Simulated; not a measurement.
# CsLaS2, space group R-3m: a convergence test of the plane-wave cutoff

Run with the Python package of the program (0.2.0).

`cslas2_ecut.py`
```python
# -*- coding: utf-8 -*-
import dft as az

FUNCTIONAL = 'pbesol'
KMESH = (6, 6, 6)
FILLING = 'Fixed'


def main():
    cell = (
        az.Lattice.from_parameters(4.331961, 4.331961, 24.30194, alpha=90, beta=90, gamma=120)
        .space_group(166)
        .atom('Cs', (0.0, 0.0, 0.0))
        .atom('La', (2 / 3, 1 / 3, 5 / 6))
        .atom('S', (1 / 3, 2 / 3, 0.895752))
        .primitive()
    )

    calc = (
        cell.calculation()
        .functional(FUNCTIONAL)
        .kpoints(*KMESH)
        .occupations(FILLING)
        .band_table()
    )

    rows = []
    for value in [300, 350, 400, 450, 500, 550]:
        summary = calc.basis(value).run().report
        rows.append((value, summary['free_energy_ev'] / len(summary['lattice']['sites']), summary['n_iterations'], summary['gap_by_band_count_ev'], summary['n_pw']))

    print(' cutoff (eV)   F/atom (eV)    iterations  gap by band count (eV)   plane waves')
    for row in rows:
        print(f'{str(row[0]):>12s}  {row[1]:12.5f}  {row[2]:12d}  {row[3]:22.3f}  {row[4]:12d}')

    for row in rows[:-1]:
        shift = 1000 * (row[1] - rows[-1][1])
        print(f'{row[0]}: {shift:+.2f} meV/atom' + ('  (within 2 meV)' if abs(shift) < 2 else ''))


if __name__ == '__main__':
    main()
```

```console
$ python cslas2_ecut.py
DeckWarning: basis.ecutwfc = 300 eV is below the records' recommended 420 eV, and the density's cutoff is lower with it unless basis.ecutrho_ratio is high enough to keep the records' density cutoff: compare with a run at a higher cutoff
DeckWarning: basis.ecutwfc = 350 eV is below the records' recommended 420 eV, and the density's cutoff is lower with it unless basis.ecutrho_ratio is high enough to keep the records' density cutoff: compare with a run at a higher cutoff
DeckWarning: basis.ecutwfc = 400 eV is below the records' recommended 420 eV, and the density's cutoff is lower with it unless basis.ecutrho_ratio is high enough to keep the records' density cutoff: compare with a run at a higher cutoff
 cutoff (eV)   F/atom (eV)    iterations  gap by band count (eV)   plane waves
         300   -3381.09313             7                   2.395          1535
         350   -3381.10991             7                   2.397          1987
         400   -3381.11157             7                   2.397          2361
         450   -3381.11165             7                   2.397          2843
         500   -3381.11176             7                   2.397          3329
         550   -3381.11183             7                   2.397          3859
300: +18.69 meV/atom
350: +1.92 meV/atom  (within 2 meV)
400: +0.25 meV/atom  (within 2 meV)
450: +0.17 meV/atom  (within 2 meV)
500: +0.07 meV/atom  (within 2 meV)
```
(Warnings from the package without file and line.)

From 350 eV on it stays within 2 meV an atom of the value at 550 eV; the first row (300 eV) is off by 18.7 meV and the last but one by 0.07 meV. The energy falls steadily, as expected when plane waves are added. The last run costs about 2.2 times the first.

Notes:
- Semilocal gaps usually lie well under measured ones.
- Semilocal functionals put the empty 4f levels of La too low, which can move the conduction edge.
- The structure comes from a database of computed cells and needn't be a stable or known phase.
- Levels are Kohn-Sham eigenvalues on this mesh, without spin-orbit coupling.
- Shifts are counted from the last row, which is itself no proven limit.
- Wall time of the script: 42 s on 1 thread of Intel(R) Xeon(R) Processor @ 2.70GHz, with other jobs on the host, peak memory 0.55 GiB.
